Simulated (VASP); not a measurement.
GaAs, 4 atoms in the cell. It takes space group P6_3mc (No. 186, hexagonal). Conventional cell: a = 3.991 Å, b = 3.991 Å, c = 6.580 Å, α = 90.00°, β = 90.00°, γ = 120.00°. Ga (site symmetry 3m) has 4 As at 2.45 to 2.46 Å as nearest neighbours. As (site symmetry 3m) has 4 Ga at 2.45 to 2.46 Å as nearest neighbours. Measurements of this composition are mostly on another form, of space group No. 216.

- Program: VASP 6.6.1
- Task: single point
- Functional: PBEsol
- Potentials or basis: VASP PAW PBE potentials, release 64 (Ga_d, As)
- Cutoff: 700 eV
- k mesh: 12 × 12 × 6
- Occupations: gaussian, width 0.02 eV
- Spin: no spin polarisation
- Further INCAR settings: ALGO = Fast; EDIFF = 1e-07; NBANDS = 26

Potentials or basis: VASP PAW PBE potentials, release 64 (Ga_d, As).

Run with:

```sh
$ cat potpaw_PBE.64/Ga_d/POTCAR potpaw_PBE.64/As/POTCAR > POTCAR
$ mpirun -np 1 vasp_std > vasp.out
```

Hardware: 1 thread of AMD EPYC 9R45 (Zen 5), on a shared host.

Problem. How long does it take, and how much memory?

Solution. Run time: 7.8 min on 1 thread of AMD EPYC 9R45 (Zen 5), on a shared host, peak memory 0.64 GiB. Counts: scf iterations 15, k points 172.
